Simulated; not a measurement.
Runs of the program on ScS. It takes space group Fm-3m (No. 225, cubic). The conventional cell has a = 5.166 Å, b = 5.166 Å, c = 5.166 Å, α = 90.00°, β = 90.00°, γ = 90.00°. Around Sc (site symmetry m-3m) lie 6 S at 2.58 Å. S (site symmetry m-3m) is surrounded by 6 Sc at 2.58 Å.

| task | level | cell | cutoff (eV) | smearing | gap on the mesh (eV) | pressure (GPa) | relaxed volume (Å³/atom) |
| --- | --- | --- | --- | --- | --- | --- | --- |
| single point | PBE | as given | 221 | gaussian 0.011 eV | none | 3.1 | - |
| single point | PBE | as given | 221 | gaussian 0.03 eV | none | 3.1 | - |
| single point | PBE | as given | 221 | gaussian 0.014 eV | none | 3.1 | - |
| relaxation of cell and atoms | RPBE+D4 | relaxed | - | fermi-dirac 0.05 eV | - | 0.0 | (a) |
| single point | PBE | as given | 221 | gaussian 0.029 eV | none | 3.1 | - |
| relaxation of cell and atoms | BLYP | relaxed | - | fermi-dirac 0.05 eV | - | 0.0 | 18.66 |

Alike in all rows: potentials or basis all-electron LAPW, scalar-relativistic; no spin polarisation; k mesh 9 × 9 × 9; basis error allowed 0.001 eV/atom.

Problem. Fill in the values left out.

Solution. (a) 16.96.

A gap of «none» marks a metal or a gap under the smearing width.

Wall times with 2 atoms in the input: PBE single point (4 runs), 5 to 5.4 s each; RPBE+D4 cell relaxation, 15 s; BLYP cell relaxation, 16 s. They ran on one thread of Arm Neoverse V1. The times give a sense of scale, and aren't a controlled comparison. The hosts were shared, so the times are rough. The program was a development build.
